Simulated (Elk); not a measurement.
## LiO (Pm-3m): Fourier components of the computed spin density

```xyz
2
Lattice="2.5381 0.0000 0.0000 0.0000 2.5381 0.0000 0.0000 0.0000 2.5381" Properties=species:S:1:pos:R:3 pbc="T T T"
Li    1.2691    1.2691    1.2691
O     0.0000    0.0000    0.0000
```

Geometry: a structure from the Materials Project; nothing is relaxed.

Settings: LDA, 10×10×10 k mesh, Fermi–Dirac smearing of 0.05 eV. Elk is version 11.2.3 with local patches, all-electron APW+lo. Site moments are integrated in spheres about the atoms. Seed fields start moments on O2↑.

Site moments (μB): Li1 -0.01, O2 0.95. Cell moment 1.00 μB.

F_M is the Fourier component of the spin density over the cell (no orbital part, no thermal factor), F_c that of the electron density; indices refer to the reciprocal vectors of the cell shown.

```csv
h k l,equivalent reflections,sin θ/λ (1/Å),size of F_M (μB/cell),size of F_c (e/cell)
0 0 0,1,0.000,0.998,11.00
-1 0 0,6,0.197,0.714,4.05
0 -1 1,12,0.279,0.504,5.94
-1 -1 1,8,0.341,0.362,2.18
-2 0 0,6,0.394,0.246,4.30
1 0 2,24,0.440,0.191,1.55
1 1 2,24,0.483,0.146,3.48
0 -2 2,12,0.557,0.086,2.98
-1 -2 2,24,0.591,0.068,1.17
0 -3 0,6,0.591,0.065,1.17
-3 0 1,24,0.623,0.050,2.65
-3 -1 -1,24,0.653,0.041,1.11
2 -2 2,8,0.682,0.031,2.41
2 3 0,24,0.710,0.024,1.09
-1 2 3,48,0.737,0.017,2.23
0 4 0,6,0.788,0.008,2.10
-2 2 3,24,0.812,0.007,1.07
4 0 1,24,0.812,0.006,1.07
-4 -1 1,24,0.836,0.003,1.98
3 3 0,12,0.836,0.003,1.98
3 3 1,24,0.859,0.002,1.07
-2 -4 0,24,0.881,0.000,1.89
-2 -4 1,48,0.903,0.001,1.07
2 -3 3,24,0.924,0.002,1.81
2 -4 -2,24,0.965,0.004,1.74
-3 -4 0,24,0.985,0.004,1.06
```

Task: One atom carries nearly all of the moment. What form factor |F_M|/|F_M(000)| does (0 -1 1) give?

Result: 0.50 at sin θ/λ = 0.279 1/Å.

Elk makes no search for lower states. None of this fixes the real material's magnetic order: only patterns that fit the cell were computed, at zero temperature, with a functional that can overstate moments.

The Elk run behind this (2 atoms in its input) needed 14 s (wall time) on 2 threads of Arm Neoverse V2. The command was `OMP_NUM_THREADS=2 elk`. The host was shared with other jobs.
